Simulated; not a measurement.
An input for a plane-wave PAW code:

```yaml
crystal:
  lattice:
    - [2.3385854821, -6.5301423958, 0.0]
    - [2.3385854821, 6.5301423958, 0.0]
    - [0.0, 0.0, 5.2572379524]
  atoms:
    - { symbol: Tl, position: [0.6083875786, 0.3916124214, 0.25] }
    - { symbol: Tl, position: [0.3916124214, 0.6083875786, 0.75] }
    - { symbol: I, position: [0.8643878252, 0.1356121748, 0.25] }
    - { symbol: I, position: [0.1356121748, 0.8643878252, 0.75] }
basis:
  ecutwfc: 500
  ecutrho_ratio: 4
kpoints:
  mp_grid: { grid: [6, 6, 4] }
  band_path:
    path:
      - [[0.0, 0.0, 0.0], [-0.5, 0.5, 0.0], [-0.28206278, 0.71793722, 0.0]]
      - [[0.28206278, 0.28206278, 0.0], [0.0, 0.0, 0.0], [0.0, 0.0, 0.5], [0.28206278, 0.28206278, 0.5]]
      - [[-0.28206278, 0.71793722, 0.5], [-0.5, 0.5, 0.5], [-0.5, 0.5, 0.0]]
      - [[0.0, 0.0, 0.0], [0.0, 0.5, 0.0], [0.0, 0.5, 0.5], [0.0, 0.0, 0.5], [-0.5, 0.5, 0.5]]
    npoints: 14
hamiltonian:
  xc: r2scan
scf:
  occupations: { method: gaussian, width: 0.05 }
  n_extra_bands: 17
output:
  forces: true
  stress: true
  eigenvalues: true
  populations: true
  dos: { projected: true, de: 0.02, nscf_kmesh: { grid: [9, 9, 6] } }
  bader: true
  write_density: true
  write_potential: true
  elf: true
  volumetric_format: npy
```

Launched as:
```sh
dft run input.yaml --threads 4 --pin off --max-ram 7168MiB --backend cpu --events-out ev --progress --plain --runs-dir out
```

The chain of runs began from a cell as deposited in COD, expanded in volume.

Problem. Predict the main results.

Solution. Pressure 0.0 GPa, gap on the mesh 2.78 eV, largest force component 0.007 eV/Å (r²SCAN, scalar-relativistic).

Problem. About how long does the run take on 4 threads of Intel(R) Xeon(R) Platinum 8259CL CPU @ 2.50GHz (Skylake/Cascade Lake), on a shared host, and how much memory does it need?

Solution. About 52 s, with a peak of 1.5 GiB.

Output, machine lines left out:

```
scf.n_extra_bands = 17 over 30 filled bands (N_el = 60.0): the run solves 47 bands
Pseudopotentials: kind: paw
Pseudopotential: Tl, paw, valence charge 13, recommended cutoff 500 eV (meta_gga), Tl.paw
Pseudopotential: I, paw, valence charge 17, recommended cutoff 500 eV (meta_gga), I.paw
Crystal: 4 atoms, lattice volume = 160.570 Å³
Basis set: ecut = 500 eV, 4077 PW (Γ), exchange–correlation on 216×216×160 points (64 copies of the dense FFT grid, shifted against one another)
Bands: 47, of which v1, the nominal top of the filled ones, is band 30 counted from 1 (29 counted from 0)
Symmetry: 8 space group operations
Space group: Cmcm (ITA 63), of the structure as read, at distance tolerance 5.4e-5 Å
k-points: 39 of 144
Initial density: superposition of atomic densities (neutral atoms: chi_scale 0, normalization atom), corrected by the library's trained network
Initial wavefunctions: pseudopotential atomic-orbital guess
Functional: x = r2scan, c = r2scan; τ floored in thin density (d = 2e-4 eV/Å³)
```

```
SCF iter   1: F=—  HF=-37976.249992 eV  |F-HF|=—  |Δ(HF+E_count)|=         —  Δρ=5.42e-3  dr2=4.09e-2  dr2_τ=6.38e-3
SCF iter   2: F=—  HF=-37976.237228 eV  |F-HF|=—  |Δ(HF+E_count)|=   1.28e-2  Δρ=1.68e-3  dr2=4.02e-3  dr2_τ=8.09e-4
SCF iter   3: F=—  HF=-37976.237123 eV  |F-HF|=—  |Δ(HF+E_count)|=   1.05e-4  Δρ=4.29e-4  dr2=3.46e-4  dr2_τ=1.06e-5
SCF iter   4: F=—  HF=-37976.237345 eV  |F-HF|=—  |Δ(HF+E_count)|=   2.22e-4  Δρ=1.19e-4  dr2=3.12e-5  dr2_τ=1.24e-6
SCF iter   5: F=—  HF=-37976.237372 eV  |F-HF|=—  |Δ(HF+E_count)|=   2.74e-5  Δρ=3.42e-5  dr2=1.59e-6  dr2_τ=7.29e-8
SCF iter   6: F=—  HF=-37976.237374 eV  |F-HF|=—  |Δ(HF+E_count)|=   1.45e-6  Δρ=8.50e-6  dr2=1.41e-7  dr2_τ=9.85e-9
SCF iter   7: F=-37976.237374 eV  HF=-37976.237374 eV  |F-HF|=1.17e-8  |Δ(HF+E_count)|=   1.05e-8  Δρ=2.62e-6  dr2=1.38e-8  dr2_τ=3.17e-10
```

```
SCF 1 converged in 7 iterations: F = -37976.237374 eV  dr2 = 1.38e-8
NSCF: frozen V_eff on 158 k-points
NSCF: frozen V_eff on 100 k-points
SCF converged after 7 iterations
Free energy (F): -37976.237374 eV
E sigma→0 (E₀):  -37976.237374 eV
Fermi energy:    6.256075 eV
--- Forces (eV/Å), atoms counted from 1 ---
  atom   1  Tl     0.00000000    -0.00694357     0.00000000
  atom   2  Tl     0.00000000     0.00694357     0.00000000
  atom   3  I      0.00000000     0.00593916     0.00000000
  atom   4  I      0.00000000    -0.00593916     0.00000000
--- Stress (GPa, compression-positive) ---
       -0.025354       0.000000       0.000000
        0.000000       0.059039       0.000000
        0.000000       0.000000      -0.003705
  P = ⅓ Tr σ = 0.0100 GPa (0.100 kbar)
--- Band table (eV; the first three rows and the last of 39) ---
  k-point 0: bands = ["-39.6277", "-39.6276", "-39.6266", "-39.6266", "-39.6255", "-39.6251", "-39.6213", "-39.6212", "-39.6206", "-39.6206", "-7.0218", "-6.7367", "-5.6276", "-5.5932", "-5.5489", "-5.5473", "-5.5461", "-5.5252", "-5.5240", "-5.5194", "-5.4697", "-5.3326", "0.6429", "1.0426", "2.2858", "2.7880", "3.7632", "3.8551", "3.8643", "4.2802", "9.8934", "10.2241", "10.3368", "10.5553", "11.0270", "11.4608", "11.6337", "12.2316", "12.5579", "13.9081", "14.8240", "15.0407", "15.0987", "15.3101", "15.4321", "16.3236", "16.5565"]
  k-point 1: bands = ["-39.6277", "-39.6276", "-39.6266", "-39.6266", "-39.6254", "-39.6252", "-39.6213", "-39.6212", "-39.6206", "-39.6206", "-6.9275", "-6.7210", "-5.6174", "-5.5923", "-5.5627", "-5.5575", "-5.5407", "-5.5233", "-5.5207", "-5.5165", "-5.4875", "-5.3907", "0.3270", "0.4071", "2.4697", "3.5363", "3.9240", "3.9999", "4.2122", "4.3775", "8.8758", "9.5599", "9.6718", "10.0720", "10.4410", "11.1320", "11.7176", "13.2105", "13.5700", "15.1548", "15.6262", "15.7526", "15.9823", "16.1985", "16.6946", "16.8336", "17.0375"]
  k-point 2: bands = ["-39.6276", "-39.6276", "-39.6266", "-39.6266", "-39.6253", "-39.6253", "-39.6212", "-39.6212", "-39.6206", "-39.6206", "-6.7650", "-6.7650", "-5.5972", "-5.5972", "-5.5702", "-5.5702", "-5.5237", "-5.5237", "-5.5150", "-5.5150", "-5.4904", "-5.4904", "0.0295", "0.0295", "3.0768", "3.0768", "4.1324", "4.1324", "4.8659", "4.8659", "8.2915", "8.2915", "9.2380", "9.2380", "10.8163", "10.8163", "13.6571", "13.6571", "14.5332", "14.5332", "16.0287", "16.0287", "16.2471", "16.2471", "16.8465", "16.8465", "17.5042"]
  k-point 38: bands = ["-39.6276", "-39.6276", "-39.6266", "-39.6266", "-39.6253", "-39.6253", "-39.6212", "-39.6212", "-39.6206", "-39.6206", "-6.7197", "-6.7197", "-5.5890", "-5.5890", "-5.5601", "-5.5601", "-5.5423", "-5.5423", "-5.5240", "-5.5240", "-5.5216", "-5.5216", "-0.3523", "-0.3523", "4.0714", "4.0714", "4.2475", "4.2475", "4.8635", "4.8635", "7.6462", "7.6462", "9.6560", "9.6560", "9.9625", "9.9625", "13.5682", "13.5682", "14.0157", "14.0157", "14.2377", "14.2377", "15.4476", "15.4476", "18.0853", "18.0853", "19.1093"]
--- Löwdin populations: 4 sites ---
  site symbol       q [e]
     0     Tl     12.8530
     1     Tl     12.8530
     2      I     17.1197
     3      I     17.1197
--- Bader charges: 4 sites ---
  site symbol  charge [e]  shift [e]
     0     Tl      0.5994     0.0000
     1     Tl      0.5994     0.0000
     2      I     -0.5994     0.0000
     3      I     -0.5994     0.0000
  estimated error of the sums over rays = 2.2e-4 e
```

Kohn–Sham gaps of semilocal functionals lie under measured ones, often by a third or more. Scalar-relativistic only: spin–orbit splittings of the heavy atoms' levels are missing.
